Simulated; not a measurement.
Se:

```
Se
1.0
     4.36620    0.00000    0.00000
    -2.18310    3.78124    0.00000
     0.00000    0.00000    4.95360
Se
3
Direct
  0.77460 0.77460 0.00000
  0.00000 0.22540 0.66667
  0.22540 0.00000 0.33333
```

* Program: an electronic-structure code
* Task: relaxation of cell and atoms
* Functional: PBEsol
* Dispersion: D3(BJ)
* Potentials or basis: built-in PAW
* Cutoff: 420 eV (not typed: the program's choice for these potentials)
* k mesh: 7 × 7 × 6
* Occupations: fermi-dirac, width 0.05 eV
* Spin: no spin polarisation

At the start: volume 27.26 Å³/atom.

Where does the relaxation end?

It ends after 7 steps and the volume is 22.39 Å³/atom (-17.9 %); space group P3_121 (No. 152, to 0.05 Å).

The path:
| step | energy change (eV) | largest force (eV/Å) | volume (Å³) |
| --- | --- | --- | --- |
| 1 | 0.0000 | 0.2813 | 81.78 |
| 2 | -0.1222 | 0.3136 | 72.78 |
| 3 | -0.1975 | 0.1590 | 67.30 |
| 4 | -0.2118 | 0.0018 | 65.75 |
| 5 | -0.2158 | 0.0017 | 67.33 |
| 6 | -0.2158 | 0.0002 | 67.17 |
| 7 | -0.2148 | 0.0000 | 67.17 |

Final structure:
```cif
data_structure
_symmetry_space_group_name_H-M 'P 1'
_symmetry_Int_Tables_number 1
_cell_length_a 3.8840
_cell_length_b 3.8840
_cell_length_c 5.1415
_cell_angle_alpha 90.000
_cell_angle_beta 90.000
_cell_angle_gamma 120.000
_cell_volume 67.17
loop_
_atom_site_label
_atom_site_type_symbol
_atom_site_fract_x
_atom_site_fract_y
_atom_site_fract_z
_atom_site_occupancy
Se1 Se 0.73896 0.73896 0.00000 1
Se2 Se 0.00000 0.26104 0.66667 1
Se3 Se 0.26104 0.00000 0.33333 1
```

Caveat: the volume moved by over 15 %; the plane-wave basis is chosen anew once the cell has moved, so the energies of steps on either side of that aren't comparable; the PAW data sets come from PBE, with cores solved anew for the run's functional, which leaves a small shift of forces and pressure.

Cost: the PBEsol+D3(BJ) cell relaxation behind this (3 atoms in its input) needed 47 s on 2 threads of Arm Neoverse V1, with a peak memory of 0.36 GiB. Launch command: `dft run input.yaml --threads 2 --pin off --max-ram 5632MiB --backend cpu --events-out ev --progress --plain --runs-dir out`. The host was shared, so the time is rough. The program was a development build.
